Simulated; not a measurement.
# CrPdO₂ (R-3m): free moments

Method: DFT, PBE, all-electron LAPW, scalar-relativistic.

Command: `dft run input.yaml --threads 2 --pin off --max-ram 6144MiB --backend cpu --events-out ev --progress --plain --runs-dir out`

```yaml
crystal:
  lattice:
    - [1.4720562901, 0.8498920953, 6.0193976397]
    - [-1.4720562901, 0.8498920953, 6.0193976397]
    - [0.0, -1.6997841907, 6.0193976397]
  atoms:
    - { symbol: Cr, position: [0.5, 0.5, 0.5], spin: 3.0 }
    - { symbol: Pd, position: [0.0, 0.0, 0.0] }
    - { symbol: O, position: [0.88867409, 0.88867409, 0.88867409] }
    - { symbol: O, position: [0.11132591, 0.11132591, 0.11132591] }
magnetization:
  spin_polarized: true
kpoints:
  mp_grid: { grid: [10, 10, 10] }
scf:
  occupations: { method: fermi_dirac, width: 0.05 }
hamiltonian:
  xc: pbe
  pseudopotentials: { kind: all_electron, lapw: { basis_error: 0.001 } }
output:
  forces: true
  stress: true
  eigenvalues: false
  populations: true
```

Output:

```
settings of this run that can trade accuracy for cost: output.eigenvalues: false. Do not mix this run's numbers with those of runs without the same settings; the input reference describes each key
Cr: projections on atomic orbitals take those of the free atom 1s2 2s2 2p6 3s2 3p6 3d5 4s1, of charge +0.00 (hamiltonian.pseudopotentials.projection_atoms)
Pd: projections on atomic orbitals take those of the free atom 1s2 2s2 2p6 3s2 3p6 3d10 4s2 4p6 4d10, of charge +0.00 (hamiltonian.pseudopotentials.projection_atoms)
O: projections on atomic orbitals take those of the free atom 1s2 2s2 2p4, of charge +0.00 (hamiltonian.pseudopotentials.projection_atoms)
LAPW: plane waves up to 10.503 Å⁻¹, error target 1.0e-3 eV per atom; small_component_spin mean_spin; O in spheres of 0.895 Å, 8 of its electrons in bands, Dirac shells []; Cr in spheres of 1.077 Å, 20 of its electrons in bands, Dirac shells []; Pd in spheres of 1.115 Å, 34 of its electrons in bands, Dirac shells [] (how accurate: hamiltonian.pseudopotentials.lapw.basis_error, Limitations)
Engine: dft
Pseudopotentials: kind: all_electron
Pseudopotential: Cr, LAPW, valence charge 20, lapw/all_electron/scalar/gaussian/Cr, Koelling and Harmon's equation, gaussian nucleus
Pseudopotential: Pd, LAPW, valence charge 34, lapw/all_electron/scalar/gaussian/Pd, Koelling and Harmon's equation, gaussian nucleus
Pseudopotential: O, LAPW, valence charge 8, lapw/all_electron/scalar/gaussian/O, Koelling and Harmon's equation, gaussian nucleus
Functional definition: PBE
  parameter kappa = 0.804
  parameter beta = 0.06672455060314922
  exchange = pbe_x(kappa = kappa, mu = beta*pi^2/3)
  correlation = pbe_c(beta = beta)
Crystal: 4 atoms, lattice volume = 45.185 Å³
Basis set: ecut = 420.303192606699 eV, 885 PW (Γ), FFT grids on a1−a3, a2−a3, a3, exchange–correlation at level 2
Bands: 44, of which v1, the nominal top of the filled ones, is band 35 counted from 1 (34 counted from 0)
Symmetry: 12 space group operations
Space group: R-3m (ITA 166), of the structure as read, at distance tolerance 3.6e-5 Å
Magnetic group: BNS 166.97 (UNI 1327), of the structure as read, at distance tolerance 3.6e-5 Å
k-points: 116 of 1000
Non-local potential: Cr, projectors of the file, none
Non-local potential: Pd, projectors of the file, none
Non-local potential: O, projectors of the file, none
Initial density: superposition of atomic densities (chi_scale 0.1, normalization cell, long waves kept (reshape's long-wave potential 0.23 eV rms))
Starting moments: Σ|m| = 3 μB on 1 of 4 sites
Initial wavefunctions: plane waves of lowest kinetic energy (no species holds an atomic orbital)
Functional: x = pbe(κ = 0.804, μ = 0.2195149727645171), c = pbe(β = 0.06672455060314922)
iter 1 solved again at ethr=5.10e-2 eV; its pass at ethr=1.00e-1 eV (dr2=3.57e1 eV) is discarded
SCF iter   1: F=—  HF=-170006.781292 eV  |F-HF|=—  |Δ(HF+E_count)|=         —  Δρ=9.55e-2 (↑9.55e-2 ↓9.51e-2)  dr2=3.57e1  dr2_m=9.80e-2  M=2.154 μB ∫|m|=2.383 μB  β_m=0.30  ethr=5.10e-2  ⟨swp⟩=2.0  Hψ=57347  notcnv=0
Mixer restart at iter 1: flushing history
[...]
Entropy (-TS):   -0.010098 eV (-2.525 meV/atom)
Fermi energy:    14.439631 eV
--- Per-component energies (eV) ---
  E_band       = -11733.230917
  E_kinetic    = 176318.749387
  E_xc         = -5717.376321
  E_electrostatic = -340601.083033  (all electrons and nuclei)
  E_smearing   = -0.010098  (= −TS)
  E_closure    = 0.000000  (closes the sum)
  E_atoms      = -169971.012320  (free atoms, spherical and without spin; not in F)
  Σ components = -169999.720065   (vs F -169999.720065, Δ=0.00e0)
  Basis errors (estimates in eV, not in F): energy 4.6e-4 per atom: plane waves 4.0e-4 (2.4e-4 summed), levels above the bands 8.3e-108, relativity 5.7e-8, radial functions 5.1e-5, core shells 1.2e-6; eigenvalues (radial functions only) 1.1e-5; not estimated: angular momenta, meshes, grids; target (lapw.basis_error) 1.0e-3; muffin-tin radii O 0.895 Å, Cr 1.077 Å, Pd 1.115 Å
--- Forces (eV/Å), atoms counted from 1 ---
  atom   1  Cr    -0.00000000     0.00000000     0.00000000
  atom   2  Pd     0.00000000     0.00000000     0.00000000
  atom   3  O      0.00000000     0.00000000    -0.15470059
  atom   4  O     -0.00000000    -0.00000000     0.15470059
  max |Σ_I F_I| component: 3.33e-29 eV/Å
--- Stress (GPa, compression-positive) ---
        3.420989       0.000000       0.000000
        0.000000       3.420989      -0.000000
        0.000000      -0.000000       4.175387
  P = ⅓ Tr σ = 3.6725 GPa (36.725 kbar)
--- Löwdin populations: 4 sites ---
  site symbol       q [e]    m [muB]
     0     Cr     22.8993     2.7355
     1     Pd     45.0989    -0.0235
     2      O      8.7900     0.0199
     3      O      8.7900     0.0199
  spilling = 0.004905 (of n_electrons = 86.000000)
settings of this run that can trade accuracy for cost: output.eigenvalues: false. Do not mix this run's numbers with those of runs without the same settings; the input reference describes each key
```

populations.tsv:

```
# site	symbol	l	j	q_up	q_dn
# orbitals = lowdin
# n_electrons = 86.000000
# spilling = 0.004905
# projection_atom_Cr: 1s2 2s2 2p6 3s2 3p6 3d5 4s1
# projection_atom_Pd: 1s2 2s2 2p6 3s2 3p6 3d10 4s2 4p6 4d10
# projection_atom_O: 1s2 2s2 2p4
0	Cr	0_1S	-	0.999992	0.999992
0	Cr	0_2S	-	0.999555	0.999546
0	Cr	0_3S	-	0.986692	0.986723
0	Cr	0_4S	-	0.254743	0.224692
0	Cr	1_2P	-	2.999992	2.999993
0	Cr	1_3P	-	2.997298	2.997432
0	Cr	2_3D	-	3.579114	0.873509
1	Pd	0_1S	-	1.000000	1.000000
1	Pd	0_2S	-	0.999993	0.999993
1	Pd	0_3S	-	0.999896	0.999894
1	Pd	0_4S	-	0.998365	0.998335
1	Pd	1_2P	-	3.000000	3.000000
1	Pd	1_3P	-	2.999992	2.999992
1	Pd	1_4P	-	2.998645	2.998604
1	Pd	2_3D	-	4.999999	4.999999
1	Pd	2_4D	-	4.540797	4.564374
2	O	0_1S	-	0.999174	0.999115
2	O	0_2S	-	0.884626	0.881210
2	O	1_2P	-	2.521167	2.504717
3	O	0_1S	-	0.999174	0.999115
3	O	0_2S	-	0.884626	0.881210
3	O	1_2P	-	2.521167	2.504717
```

Site moments (μB): Cr1 2.57, Pd2 -0.02, O3 0.01, O4 0.01. Cell moment 2.81 μB.

The magnetic group in the log treats spin as a scalar label, without spin–orbit coupling.

The magnetic state is the one that this cell and start allow. It needn't be the compound's measured order, which may need a larger cell or be absent.

It took 110 s on 2 threads of Arm Neoverse V2, with other jobs on the host, peak memory 1.5 GiB.
